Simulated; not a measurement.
The system is Ta2O5.

```
CELL_PARAMETERS angstrom
3.84141 0.00000 0.00000
0.00000 3.86272 0.00000
-1.81894 0.00000 6.52896
ATOMIC_POSITIONS crystal
Ta 0.35047 0.00000 0.20869
Ta 0.64953 0.00000 0.79131
O 0.50000 0.00000 0.50000
O 0.81024 0.00000 0.12938
O 0.18976 0.00000 0.87062
O 0.33788 0.50000 0.20167
O 0.66212 0.50000 0.79833
```

The cell comes from a database or a generator and needn't be the stable form of this composition.

Base run:

| Item | Value |
| --- | --- |
| Program | unnamed code |
| Functional | PBE |
| Potentials or basis | built-in PAW |
| Cutoff | 420 eV (not typed: the program's choice for these potentials) |
| k mesh | 13 × 12 × 7 |
| Occupations | fermi-dirac, width 0.05 eV |
| Spin | no spin polarisation |

Its results: band gap on the k mesh 2.28 eV, indirect (least direct gap 2.92 eV); pressure 4.2 GPa; largest force 0.069 eV/Å.

Question: The run is repeated on the same cell with these changes: cutoff from 420 eV (not typed: the program's choice for these potentials) to 250 eV; k mesh from 13 × 12 × 7 to 7 × 7 × 4. What comes out?

Answer: Band gap on the k mesh 2.42 eV, indirect (least direct gap 2.91 eV); pressure 3.7 GPa; largest force 0.157 eV/Å.

Caveats: odd divisions of the mesh miss points on the zone boundary, where band edges often lie, so the gap on the mesh can be too wide; spin-orbit coupling is left out, which moves the levels of the heavy elements; the pressure holds a Pulay correction of +67.5 GPa for the finite cutoff (some runs); the cutoff lies under the one recommended for these potentials (some runs).

A k mesh can miss the band edges.

Time and hardware: of two timed runs behind this (PBE single point; inputs of 7 atoms), the shorter needed 1.9 s of wall time and the longer 18 s, on 4 threads of Arm Neoverse V2. Launch command: `dft run input.yaml --threads 4 --pin off --max-ram 11264MiB --backend cpu --events-out ev --progress --plain --runs-dir out`. The hosts were shared, so the times are rough. The program was a development build.
